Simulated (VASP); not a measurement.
# HfO2 (Fm-3m) in VASP: notebook, part 2 of 2

VASP 6.6.1. The steps go on from the part before.

**3. Dielectric tensor, PBE**

File INCAR:

```
ALGO = Normal ; EDIFF = 1E-8
ENCUT = 400 ; GGA = PE
ISIF = 2 ; ISMEAR = 0
LASPH = T ; LCHARG = F
LEPSILON = T ; LREAL = F
LWAVE = F ; NELM = 100
PREC = Accurate ; SIGMA = 0.01
```

File KPOINTS:

```
k-points
0
Gamma
  6 6 6
```

File POSCAR:

```
HfO2
1.0
    0.0000000000      2.5575000000      2.5575000000
    2.5575000000      0.0000000000      2.5575000000
    2.5575000000      2.5575000000      0.0000000000
Hf O
1 2
Direct
    0.0000000000      0.0000000000      0.0000000000
    0.7500000000      0.7500000000      0.7500000000
    0.2500000000      0.2500000000      0.2500000000
```

Potentials or basis: VASP PAW PBE potentials, release 64 (Hf_pv, O).

Command:

```
cat potpaw_PBE.64/Hf_pv/POTCAR potpaw_PBE.64/O/POTCAR > POTCAR
mpirun -np 1 vasp_std > vasp.out
```

OUTCAR:

```text
EDIFF = 1E-8
   ENCUT = 400
   GGA = PE
   ISIF = 2
   ISMEAR = 0
   LASPH = T
   LEPSILON = T
   LREAL = F
   NELM = 100
   PREC = Accurate

 Found     16 irreducible k-points:

 Following reciprocal coordinates:
            Coordinates               Weight
  0.000000  0.000000  0.000000      1.000000
  0.166667  0.000000  0.000000      8.000000
  0.333333  0.000000  0.000000      8.000000
  0.500000  0.000000  0.000000      4.000000
  0.166667  0.166667  0.000000      6.000000
  0.333333  0.166667  0.000000     24.000000
   k-points           NKPTS =     16   k-points in BZ     NKDIM =     16   number of bands    NBANDS=     15
   number of dos      NEDOS =    301   number of ions     NIONS =      3
   total plane-waves  NPLWV =  13824
   dimension x,y,z NGX =    24 NGY =   24 NGZ =   24
   dimension x,y,z NGXF=    48 NGYF=   48 NGZF=   48
   ions per type =               1   2
   NGX,Y,Z   is equivalent  to a cutoff of  11.03, 11.03, 11.03 a.u.
   NGXF,Y,Z  is equivalent  to a cutoff of  22.06, 22.06, 22.06 a.u.
 SYSTEM =  unknown system
   PREC   = accura    normal or accurate (medium, high low for compatibility)
   ISTART =      0    job   : 0-new  1-cont  2-samecut
   ICHARG =      2    charge: 1-file 2-atom 10-const
   ISPIN  =      1    spin polarized calculation?
   LNONCOLLINEAR =      F non collinear calculations
   LSORBIT =      F    spin-orbit coupling
   LASPH  =      T    aspherical Exc in radial PAW
   ENCUT  =  400.0 eV  29.40 Ry    5.42 a.u.   5.90  5.90  5.90*2*pi/ulx,y,z
   NELM   =    100;   NELMIN=  2; NELMDL= -5     # of ELM steps
   EDIFF  = 0.1E-07   stopping-criterion for ELM
   LREAL  =      F    real-space projection
   EDIFFG = 0.1E-06   stopping-criterion for IOM
   NSW    =      0    number of steps for IOM
   IBRION =     -1    ionic relax: 0-MD 1-quasi-New 2-CG
   NFREE  =      0    steps in history (QN), initial steepest desc. (CG)
   ISIF   =      2    stress and relaxation
   ISYM   =      2    0-nonsym 1-usesym 2-fastsym
   POTIM  = 0.5000    time-step for ionic-motion
   TEBEG  =    0.0;   TEEND  =   0.0 temperature during run
   PSTRESS=    0.0 pullay stress
   NELECT =      22.0000    total number of electrons
   NUPDOWN=      -1.0000    fix difference up-down
   EMIN   =  10.00;   EMAX   =-10.00  energy-range for DOS
[... 184 lines left out ...]
  ---------------------------------------------------
  ---------------------------------------------------
  free energy    TOTEN  =        -0.42179492 eV

  energy without entropy =       -0.42179492

------------------------ aborting loop because EDIFF is reached ----------------------------------------

--------------------------------------- Ionic step        2  -------------------------------------------

------------------------ aborting loop because EDIFF is reached ----------------------------------------

--------------------------------------- Ionic step        3  -------------------------------------------

 Free energy of the ion-electron system (eV)
  ---------------------------------------------------
  ---------------------------------------------------
  free energy    TOTEN  =        -0.42179479 eV

  energy without entropy =       -0.42179479

------------------------ aborting loop because EDIFF is reached ----------------------------------------

 PIEZOELECTRIC TENSOR FIELD DIRECTION 3  (e Angst)
 -----------------------------------------------------------------------------
     0.00008  0.00000  0.00000           ( -0.00001  0.00000  0.00000)
     0.00000  0.00008  0.00000           (  0.00000 -0.00001 -0.00000)
     0.00000 -0.00000 -0.00058           (  0.00000 -0.00000 -0.00000)

 PIEZOELECTRIC TENSOR FIELD DIRECTION 3  (C/m^2)
 -----------------------------------------------------------------------------
     0.00004  0.00000  0.00000
     0.00000  0.00004  0.00000
     0.00000 -0.00000 -0.00028

 MACROSCOPIC STATIC DIELECTRIC TENSOR (including local field effects in DFT)
 ------------------------------------------------------
           5.260043    -0.000000     0.000000
           0.000000     5.260043     0.000000
           0.000000     0.000000     5.260043
 ------------------------------------------------------

 PIEZOELECTRIC TENSOR (including local field effects)  for field in x, y, z        (e  Angst)
          XX          YY          ZZ          XY          YZ          ZX
  --------------------------------------------------------------------------------
  x     0.00000     0.00000     0.00000     0.00000     0.00000     0.00000
  y     0.00000     0.00000     0.00000     0.00000     0.00000     0.00000
  z     0.00000     0.00000     0.00000     0.00000     0.00000     0.00000

 PIEZOELECTRIC TENSOR (including local field effects)  for field in x, y, z        (C/m^2)
          XX          YY          ZZ          XY          YZ          ZX
  --------------------------------------------------------------------------------
  x     0.00000     0.00000     0.00000     0.00000     0.00000     0.00000
  y     0.00000     0.00000     0.00000     0.00000     0.00000     0.00000
  z     0.00000     0.00000     0.00000     0.00000     0.00000     0.00000

 BORN EFFECTIVE CHARGES (including local field effects) (in |e|, cummulative output)
 ---------------------------------------------------------------------------------
 ion    1
    1     5.50016     0.00000     0.00000
    2     0.00000     5.50016     0.00000
    3     0.00000     0.00000     5.50016
 ion    2
    1    -2.75008     0.00000     0.00000
    2     0.00000    -2.75008     0.00000
    3     0.00000     0.00000    -2.75008
 ion    3
    1    -2.75008     0.00000     0.00000
    2     0.00000    -2.75008     0.00000
    3     0.00000     0.00000    -2.75008
```

OSZICAR:

```text
N       E                     dE             d eps       ncg     rms          rms(c)
DAV:   1     0.807000822983E+02    0.80700E+02   -0.11313E+04   480   0.118E+03
[... 13 lines left out ...]
RMM:   7    -0.421719668052E+00   -0.30245E-03   -0.34444E-06  1469   0.149E-02    0.575E-03
RMM:   8    -0.421777697400E+00   -0.58029E-04   -0.31589E-07  1503   0.446E-03    0.648E-04
RMM:   9    -0.421796250273E+00   -0.18553E-04   -0.29054E-08  1500   0.144E-03    0.203E-04
RMM:  10    -0.421794492485E+00    0.17578E-05    0.32366E-08  1433   0.344E-04    0.816E-05
RMM:  11    -0.421794974291E+00   -0.48181E-06    0.19886E-07  1244   0.161E-04    0.520E-05
RMM:  12    -0.421794769197E+00    0.20509E-06    0.17629E-07   691   0.645E-05    0.103E-05
RMM:  13    -0.421794789744E+00   -0.20547E-07    0.21335E-07   477   0.620E-05    0.218E-06
```

It took 32 s on 1 thread of Intel Xeon 6975P-C (Granite Rapids), shared host; peak memory 0.16 GiB.

These settings aren't checked as converged: the numbers below hold their error.

What came out:

| Item | Value |
| --- | --- |
| Band gap on the k mesh | 3.73 eV, direct |
| Electronic dielectric tensor (diagonal) | 5.26 |
| Born charges (mean of the diagonal) | Hf +5.50; O -2.75 e |

Caveat: the cutoff is under 1.25 times the usual one of these potentials, so pressure, stress and relaxed cells hold a basis-set (Pulay) error; spin-orbit coupling is left out, which moves the levels of the heavy elements.

**4. Dielectric tensor, PBE**

INCAR, as its differences from that of step 3:

```diff
@@ -1,3 +1,3 @@
 ALGO = Normal ; EDIFF = 1E-8
-ENCUT = 400 ; GGA = PE
+ENCUT = 600 ; GGA = PE
 ISIF = 2 ; ISMEAR = 0
```

File KPOINTS:

```
k-points
0
Gamma
  5 5 5
```

POSCAR is that of step 3.

Potentials or basis: VASP PAW PBE potentials, release 64 (Hf_pv, O).

Command:

```
cat potpaw_PBE.64/Hf_pv/POTCAR potpaw_PBE.64/O/POTCAR > POTCAR
mpirun -np 1 vasp_std > vasp.out
```

OUTCAR:

```text
EDIFF = 1E-8
   ENCUT = 600
   GGA = PE
   ISIF = 2
   ISMEAR = 0
   LASPH = T
   LEPSILON = T
   LREAL = F
   NELM = 100
   PREC = Accurate

 Found     10 irreducible k-points:

 Following reciprocal coordinates:
            Coordinates               Weight
  0.000000  0.000000  0.000000      1.000000
  0.200000  0.000000  0.000000      8.000000
  0.400000  0.000000  0.000000      8.000000
  0.200000  0.200000  0.000000      6.000000
  0.400000  0.200000  0.000000     24.000000
 -0.400000  0.200000  0.000000     24.000000
   k-points           NKPTS =     10   k-points in BZ     NKDIM =     10   number of bands    NBANDS=     15
   number of dos      NEDOS =    301   number of ions     NIONS =      3
   total plane-waves  NPLWV =  27000
   dimension x,y,z NGX =    30 NGY =   30 NGZ =   30
   dimension x,y,z NGXF=    60 NGYF=   60 NGZF=   60
[... 251 lines left out ...]
           5.277877    -0.000000     0.000000
          -0.000000     5.277877     0.000000
          -0.000000     0.000000     5.277877
 ------------------------------------------------------

 PIEZOELECTRIC TENSOR (including local field effects)  for field in x, y, z        (e  Angst)
          XX          YY          ZZ          XY          YZ          ZX
  --------------------------------------------------------------------------------
  x     0.00000     0.00000     0.00000     0.00000     0.00000     0.00000
  y     0.00000     0.00000     0.00000     0.00000     0.00000     0.00000
  z     0.00000     0.00000     0.00000     0.00000     0.00000     0.00000

 PIEZOELECTRIC TENSOR (including local field effects)  for field in x, y, z        (C/m^2)
          XX          YY          ZZ          XY          YZ          ZX
  --------------------------------------------------------------------------------
  x     0.00000     0.00000     0.00000     0.00000     0.00000     0.00000
  y     0.00000     0.00000     0.00000     0.00000     0.00000     0.00000
  z     0.00000     0.00000     0.00000     0.00000     0.00000     0.00000

 BORN EFFECTIVE CHARGES (including local field effects) (in |e|, cummulative output)
 ---------------------------------------------------------------------------------
 ion    1
    1     5.51083     0.00000     0.00000
    2     0.00000     5.51083     0.00000
    3     0.00000     0.00000     5.51083
 ion    2
    1    -2.75542     0.00000     0.00000
    2     0.00000    -2.75542     0.00000
    3     0.00000     0.00000    -2.75542
 ion    3
    1    -2.75542     0.00000     0.00000
    2     0.00000    -2.75542     0.00000
    3     0.00000     0.00000    -2.75542
```

It took 58 s on 1 thread of Intel Xeon 6975P-C (Granite Rapids), shared host; peak memory 0.18 GiB.

The run converged, but some of its settings lie outside the range that counts as converged, so its numbers aren't taken as properties of the crystal.

What came out:

```yaml
Band_gap_on_the_k_mesh: 4.01 eV, indirect (least direct gap 4.33 eV)
Electronic_dielectric_tensor_diagonal: 5.28
Born_charges_mean_of_the_diagonal: Hf +5.51; O -2.76 e
```

Caveat: the k mesh is coarse (spacing up to 0.43 Å⁻¹), so the values aren't converged; spin-orbit coupling is left out, which moves the levels of the heavy elements; an odd mesh through Γ misses points on the zone boundary, where band edges often lie.

**5. The reference run**

An earlier run on the cell as given: functional PBE; potentials or basis VASP PAW PBE potentials, release 64 (Hf_pv, O); cutoff 520 eV; k mesh 9 × 9 × 9; occupations fermi-dirac, width 0.05 eV; no spin polarisation.

* Pressure: -6.0 GPa
* Band gap on the k mesh: 3.84 eV, indirect (least direct gap 3.95 eV)
